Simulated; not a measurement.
CrTe2:

```
CELL_PARAMETERS angstrom
3.86326 0.00000 0.00000
-1.93163 3.34568 0.00000
0.00000 0.00000 6.19955
ATOMIC_POSITIONS crystal
Te 0.66667 0.33333 0.74788
Te 0.33333 0.66667 0.25212
Cr 0.00000 0.00000 0.50000
```

The cell is a database's computed one.

Base run:

* Program: an electronic-structure code
* Functional: PBE
* Potentials or basis: built-in PAW
* Cutoff: 420 eV (not typed: the program's choice for these potentials)
* k mesh: 7 × 7 × 4
* Occupations: fermi-dirac, width 0.05 eV
* Spin: collinear spin, ferromagnetic start
* Starting moments: [0.0, 0.0, 2.2] μB
* Fixed moment: 2.2 μB

Its results: pressure -0.8 GPa; site moments Te -0.20; Cr +2.64 μB; largest force 0.008 eV/Å.

**Question.** After a change of settings the same cell gave: pressure 3.6 GPa; site moments Te +0.23; Cr +3.22 μB; largest force 0.167 eV/Å. Which change was it?
A. fixed moment from 2.2 μB to 1.5 μB; moments at the start from [0.0, 0.0, 2.2] to [0.0, 0.0, 1.5]
B. fixed moment from 2.2 μB to 4.5 μB; moments at the start from [0.0, 0.0, 2.2] to [0.0, 0.0, 4.5]
C. fixed moment from 2.2 μB to 0.8 μB; moments at the start from [0.0, 0.0, 2.2] to [0.0, 0.0, 0.8]
D. fixed moment from 2.2 μB to 3.8 μB; moments at the start from [0.0, 0.0, 2.2] to [0.0, 0.0, 3.8]

**Answer.** B.

Caveats: this functional lacks dispersion, which binds the layers, so the pressure and a relaxed spacing across them are unreliable; the total moment is fixed, so each spin has its own Fermi level; a cell with one magnetic atom can't hold antiferromagnetic order, which such compounds often take; the thresholds are loose for stress.

Timing: 7 timed runs behind this (PBE single point; inputs of 3 atoms) took 5.1 to 8.4 s of wall time each (median 7.1 s), on 2 threads of Arm Neoverse V1. Launch command: `dft run input.yaml --threads 2 --pin off --max-ram 5632MiB --backend cpu --events-out ev --progress --plain --runs-dir out`. The hosts were shared with other jobs. The program was a development build.
